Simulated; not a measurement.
## ZrCu under changes of volume

One of the cells (17.772 Å³/atom); the others are scaled copies at fixed shape and fractional positions:

```
Zr Cu
1.0
     3.24219    0.00000    0.00000
     0.00000    4.13822    0.00000
    -1.51036    0.00000    5.29850
Zr Cu
2 2
Direct
  0.64740 0.25000 0.80632
  0.35260 0.75000 0.19368
  0.94078 0.25000 0.36230
  0.05922 0.75000 0.63770
```

The cell comes from a database or a generator and needn't be the stable form of this composition.

* Program: an electronic-structure code
* Functional: PBE
* Potentials or basis: built-in PAW
* Cutoff: 420 eV (not typed: the program's choice for these potentials)
* k mesh: 9 × 7 × 5
* Occupations: fermi-dirac, width 0.05 eV
* Spin: no spin polarisation

| volume (Å³/atom) | energy over the lowest point (meV/atom) | pressure (GPa) | largest force (eV/Å) |
| --- | --- | --- | --- |
| 16.706 | 18.66 | 7.1 | 0.162 |
| 17.061 | 6.37 | 4.1 | 0.148 |
| 17.417 | 0.36 | 1.4 | 0.135 |
| 17.772 | 0.00 | -1.0 | 0.124 |
| 18.128 | ? | ? | ? |
| 18.483 | 14.05 | -5.1 | 0.106 |
| 18.839 | 27.48 | -6.9 | 0.101 |

Task: What does the run at 18.128 Å³/atom give?

Result: Energy over the lowest point 4.73 meV/atom; pressure -3.1 GPa; largest force 0.114 eV/Å.

Worked out: A Birch-Murnaghan fit of order 3 (a polynomial in V^(-2/3)) to the other rows has its minimum at 17.62 Å³/atom with B0 = V·E''(V) = 119 GPa and B' = 4.3 at fixed shape and positions, which overstates the stiffness. It gives 4.75 meV/atom at 18.128 Å³/atom, against the run's 4.73, and -dE/dV = -3.2 GPa, against -3.1.

Energies are extrapolated to zero smearing.

Timing: 7 timed runs behind this (PBE single point; inputs of 4 atoms) took 6.5 to 9.5 s of wall time each (median 6.8 s), on 2 threads of Arm Neoverse V1. Launch command: `dft run input.yaml --threads 2 --pin off --max-ram 5120MiB --backend cpu --events-out ev --progress --plain --runs-dir out`. The hosts were shared, and the program was a development build.
